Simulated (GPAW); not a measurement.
A run of GPAW 26.7.0 is set up as follows.

run.py

```python
from ase import Atoms
from ase.calculators.mixing import SumCalculator
from ase.eos import EquationOfState
from ase.io import Trajectory
from ase.units import GPa
from dftd3.ase import DFTD3
from gpaw import GPAW, PW

atoms = Atoms(['Hg', 'S'],
              cell=[[0.0, 2.92585, 2.92585],
                    [2.92585, 0.0, 2.92585],
                    [2.92585, 2.92585, 0.0]],
              scaled_positions=[[0.0, 0.0, 0.0],
                                [0.75, 0.75, 0.75]],
              pbc=True)

traj = Trajectory('eos.traj', 'w')
volumes, energies = [], []
for x in [0.94, 0.96, 0.98, 1.0, 1.02, 1.04, 1.06]:
    a = atoms.copy()
    a.set_cell(atoms.cell * x**(1 / 3), scale_atoms=True)
    calc = GPAW(mode=PW(600),
                xc='PBE',
                kpts={'size': (6, 6, 6), 'gamma': True},
                occupations={'name': 'fermi-dirac', 'width': 0.05},
                nbands=18,
                convergence={'density': 1e-05, 'energy': 1e-05},
                maxiter=150,
                txt=f'eos-{x:.2f}.txt')
    a.calc = SumCalculator([calc, DFTD3(method='pbe', damping='d3zero')])
    energies.append(a.get_potential_energy())
    volumes.append(a.get_volume())
    p = -a.get_stress()[:3].mean() / GPa
    calc.write(f'eos-{x:.2f}.gpw')
    traj.write(a)
    print(f'{x:.2f} {volumes[-1]:10.4f} A^3 {energies[-1]:14.6f} eV {p:9.3f} GPa', flush=True)

v0, e0, B = EquationOfState(volumes, energies, eos='birchmurnaghan').fit()
print(f'V0 = {v0:.4f} A^3, E0 = {e0:.6f} eV, B0 = {B / GPa:.2f} GPa')
```

Potentials or basis: GPAW PAW data sets (gpaw-data 1.2.1), pw.

The run is started by

```sh
$ OMP_NUM_THREADS=1 python run.py
```

Q: Predict the bulk modulus.

A: 57 GPa.

Q: What does it give for the pressure derivative of the bulk modulus?

A: 5.2.

Q: Estimate the equilibrium volume.

A: 25.93 Å³/atom.

Energy against volume, from the lowest point:
```
volume (Å³/atom)  energy (meV/atom)
          23.544              47.55
          24.045              28.35
          24.546              14.56
          25.047               5.60
          25.548               0.90
          26.049               0.00
          26.550               2.42
```

The run has no spin-orbit coupling, so splittings on Hg are missing. Zero-point motion and thermal expansion aren't in these numbers.

The PBE+D3 equation of state behind this (2 atoms in its input) took 28 s of wall time on one thread of AMD EPYC 9R45 (Zen 5). The host was shared with other jobs, which can slow a run.
